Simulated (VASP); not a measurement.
Crystal: ZrSiS.

```xyz
6
Lattice="3.5440 0.0000 0.0000 0.0000 3.5440 0.0000 0.0000 0.0000 8.0550" Properties=species:S:1:pos:R:3 pbc="T T T"
Zr    0.0000    1.7720    2.1950
Zr    1.7720    0.0000    5.8600
Si    0.0000    0.0000    0.0000
Si    1.7720    1.7720    0.0000
S     0.0000    1.7720    5.0102
S     1.7720    0.0000    3.0448
```

```yaml
Program: VASP 6.6.1
Task: relaxation of cell and atoms
Functional: PBE
Potentials_or_basis: VASP PAW PBE potentials, release 64 (Zr_sv, Si, S)
Cutoff: 600 eV
k_mesh: 10 × 10 × 6
Occupations: methfessel-paxton, width 0.1 eV
Spin: no spin polarisation
```

At the start: pressure 1.9 GPa; volume 16.86 Å³/atom.

Task: Where does the relaxation end?

Result: Over 9 steps the energy falls by 3.1 meV/atom and the volume is 17.13 Å³/atom (+1.6 %); space group P4/nmm (No. 129, to 0.05 Å).

Step by step:
```csv
step,energy change (eV),largest force (eV/Å),pressure (GPa),volume (Å³)
1,0.0000,0.3084,1.90,101.17
2,-0.0069,0.1387,-1.84,104.13
3,-0.0132,0.2051,-0.36,102.90
4,-0.0172,0.0591,-0.09,102.76
5,-0.0178,0.0458,0.07,102.68
6,-0.0185,0.0310,0.00,102.75
7,-0.0185,0.0296,0.00,102.76
8,-0.0186,0.0192,0.01,102.77
9,-0.0187,0.0042,0.03,102.78
```

Final structure:
```
Zr Si S
1.0
     3.55109    0.00000    0.00000
     0.00000    3.55109    0.00000
     0.00000    0.00000    8.15079
Zr Si S
2 2 2
Direct
  0.00000 0.50000 0.26877
  0.50000 0.00000 0.73123
  0.00000 0.00000 0.00000
  0.50000 0.50000 0.00000
  0.00000 0.50000 0.62196
  0.50000 0.00000 0.37804
```

Cost: the PBE cell relaxation behind this (6 atoms in its input) took 8.8 min on 2 MPI ranks of Intel Xeon Platinum 8488C (Sapphire Rapids). Launch command: `mpirun -np 2 vasp_std > vasp.out`. The host was shared with other jobs, which can slow a run.
